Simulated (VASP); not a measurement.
# Si: single point with PBE

Crystal: Si.

```
CELL_PARAMETERS angstrom
2.37615 0.00000 0.00000
-1.18807 2.05781 0.00000
0.00000 0.00000 4.06178
ATOMIC_POSITIONS crystal
Si 0.33333 0.66667 0.25000
Si 0.66667 0.33333 0.75000
```

This isn't the form of Si at room conditions, which is diamond.

```yaml
Program: VASP 6.6.1
Task: single point
Functional: PBE
Potentials_or_basis: VASP PAW PBE potentials, release 64 (Si)
Cutoff: 520 eV
k_mesh: 18 × 18 × 10
Occupations: gaussian, width 0.1 eV
Spin: no spin polarisation
```

* Pressure: 74.6 GPa
* Band gap on the k mesh: none (metal or under the smearing width)

Stress tensor (GPa, compression positive):
```
74.57  0.00  0.00
 0.00 74.57  0.00
 0.00  0.00 74.79
```

Levels at points of the mesh, in eV from the Fermi level:
```csv
k point,band 1,band 2,band 3,band 4,band 5,band 6,band 7,band 8,band 9
"(0.00, 0.00, 0.00)",-18.24,-9.80,-9.53,12.08,12.48,12.48,12.49,12.49,14.95
"(0.50, 0.00, 0.00)",-9.96,-9.93,-2.33,-1.89,-1.24,-0.78,5.49,8.03,12.75
"(0.00, 0.00, 0.50)",-16.06,-16.06,0.53,0.53,13.49,13.49,13.49,13.49,15.30
"(0.50, 0.00, 0.50)",-8.47,-8.47,-7.06,-7.06,6.81,6.81,7.31,7.31,8.24
```

It took 22 s on 1 thread of Intel(R) Xeon(R) Platinum 8488C (Sapphire Rapids), with other jobs on the host, peak memory 0.15 GiB.

Caveat: the pressure on the cell as given is tens of GPa.
